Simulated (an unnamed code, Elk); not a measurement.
## Density of states of Si₂W

```cif
data_structure
_symmetry_space_group_name_H-M 'P 1'
_symmetry_Int_Tables_number 1
_cell_length_a 4.5478
_cell_length_b 4.5478
_cell_length_c 4.5478
_cell_angle_alpha 138.641
_cell_angle_beta 138.641
_cell_angle_gamma 59.923
_cell_volume 40.65
loop_
_atom_site_label
_atom_site_type_symbol
_atom_site_fract_x
_atom_site_fract_y
_atom_site_fract_z
_atom_site_occupancy
Si1 Si 0.33300 0.33300 0.00000 1
Si2 Si 0.66700 0.66700 0.00000 1
W1 W 0.00000 0.00000 0.00000 1
```

The runs use the primitive cell with vectors (-1.606, 1.606, 3.940), (1.606, -1.606, 3.940), (1.606, 1.606, -3.940) Å, to which the k mesh refers.

Conventional cell: a = 3.212 Å, b = 3.212 Å, c = 7.880 Å, α = 90.00°, β = 90.00°, γ = 90.00°. Si (atom 1) has 5 Si at 2.62 to 2.63 Å and 5 W at 2.62 Å as nearest neighbours. W (atom 3) has 10 Si at 2.62 Å as nearest neighbours.

The cell is COD entry 1010283, as deposited and not checked against the literature; nothing was relaxed. It differs from other determinations.

Spin–orbit coupling is left out, though it moves levels of the heavy atoms by tenths of an eV or more.

The calculation used DFT, PBE, all-electron APW+lo, Dirac cores, scalar-relativistic bands (Elk 11.2.3 with local patches).

Sampling and basis: a Γ-centred 14×14×14 k mesh, Fermi–Dirac smearing of 0.0272 eV, R·Kmax = 8 on the mean sphere radius, lmax = 10, no spin polarisation; local orbitals for empty d or f shells were added to the species files; the unnamed code's LAPW agrees with Elk's plain run of this crystal in finding no gap (where the two part, Elk's levels and gaps are left out).

States per eV and cell, averaged over 0.6 eV, from -9.6 to 5.9 eV, with energies (bin centres) from the Fermi level; empty bins are left out. The partial columns, the largest 4 alone, are parts inside the muffin-tin spheres by angular momentum, or the part between the spheres (interstitial), summed over atoms of an element.

```csv
E (eV),total,interstitial,W d,Si p,Si s
-9.4,0.91,0.42,0.08,0.06,0.28
-8.8,0.87,0.41,0.08,0.07,0.25
-8.2,0.71,0.33,0.09,0.07,0.18
-7.6,0.60,0.28,0.09,0.08,0.13
-7.1,0.61,0.30,0.09,0.10,0.08
-6.5,1.12,0.56,0.16,0.25,0.05
-5.9,1.12,0.56,0.17,0.25,0.04
-5.3,0.82,0.39,0.14,0.16,0.06
-4.8,1.05,0.47,0.21,0.17,0.09
-4.2,1.44,0.62,0.38,0.21,0.09
-3.6,1.50,0.61,0.46,0.21,0.08
-3.0,2.69,1.03,1.00,0.38,0.08
-2.4,3.87,1.45,1.46,0.59,0.05
-1.9,1.61,0.57,0.64,0.24,0.03
-1.3,0.92,0.28,0.47,0.11,0.02
-0.7,0.79,0.20,0.49,0.05,0.01
-0.1,0.38,0.10,0.23,0.03,0.00
0.5,0.54,0.16,0.22,0.07,0.05
1.0,0.87,0.26,0.35,0.12,0.07
1.6,1.51,0.45,0.62,0.18,0.12
2.2,2.27,0.63,0.99,0.23,0.19
2.8,2.21,0.59,0.98,0.22,0.17
3.3,1.82,0.54,0.71,0.18,0.10
3.9,1.98,0.64,0.70,0.23,0.11
4.5,2.12,0.71,0.67,0.31,0.12
5.1,1.51,0.54,0.40,0.24,0.07
5.7,1.66,0.59,0.42,0.29,0.08
```

Task: Which of the resolved shells contributes most within 0.3 eV of the Fermi level?

Result: W d, with 51 % of all states there; Si p follows with 12 %.

Task: Where is the centre of the filled W d states between -15 eV and the top of the filled states?

Result: -3.23 eV from the Fermi level.

Wall time of the runs with 3 atoms in the input: unnamed code, 3.5 min on one thread (processor not recorded). The unnamed code was a development build.
